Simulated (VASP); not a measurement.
Crystal: BiClO.

```xyz
6
Lattice="3.8820 0.0000 0.0000 0.0000 3.8820 0.0000 0.0000 0.0000 7.3351" Properties=species:S:1:pos:R:3 pbc="T T T"
Bi    1.9410    0.0000    2.4045
Bi    0.0000    1.9410    4.9306
Cl    0.0000    1.9410    1.0889
Cl    1.9410    0.0000    6.2462
O     0.0000    0.0000    3.6676
O     1.9410    1.9410    3.6676
```

Program: VASP 6.6.1. Alike in all runs: level PBEsol; potentials or basis VASP PAW PBE potentials, release 64 (Bi_d, Cl, O); cell as given; cutoff (eV) 520; smearing gaussian 0.03 eV. Hardware: 2 MPI ranks on AMD EPYC 9R45 96-Core Processor (Zen 5), with other jobs on the host.

Order these runs on this cell by their wall time, lowest first.
A. task band structure; spin SOC, no magnetisation; k mesh 6 × 6 × 4
B. task optical spectrum; spin off; k mesh 8 × 8 × 4
C. task band structure; spin off; k mesh 8 × 8 × 4
D. task band structure; spin off; k mesh 4 × 4 × 4

D (21 s), B (55 s), C (160 s), A (650 s).

Caveats: spectra need much finer meshes, so this one isn't converged (some runs); independent-particle spectra lack excitons (some runs).
